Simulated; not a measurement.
Relax this structure to zero stress and force, keeping its symmetry:

```cif
data_structure
_symmetry_space_group_name_H-M 'P 1'
_symmetry_Int_Tables_number 1
_cell_length_a 3.1223
_cell_length_b 3.1223
_cell_length_c 3.1223
_cell_angle_alpha 90.000
_cell_angle_beta 90.000
_cell_angle_gamma 90.000
_cell_volume 30.44
loop_
_atom_site_label
_atom_site_type_symbol
_atom_site_fract_x
_atom_site_fract_y
_atom_site_fract_z
_atom_site_occupancy
Mg1 Mg 0.00000 0.00000 0.00000 1
Rh1 Rh 0.50000 0.50000 0.50000 1
```

Method: DFT PBE+D3(BJ), scalar-relativistic, plane waves, PAW.

Cutoff 420 eV; k points 14×14×14 on the computed 2-atom cell (Γ-centred); Gaussian smearing, width 0.10 eV; no spin polarisation.

**Question.** What does it relax to?

**Answer.** The volume falls by 0.70 Å³/atom to 14.52 Å³/atom, and the energy falls by 12.5 meV/atom. Final structure:
```
Mg Rh
1.0
     3.07365    0.00000    0.00000
     0.00000    3.07365    0.00000
     0.00000    0.00000    3.07365
Mg Rh
1 1
Direct
  0.00000 0.00000 0.00000
  0.50000 0.50000 0.50000
```

Cost: 1 run of about 0.23 core-minutes, on Arm Neoverse V2 (shared hosts).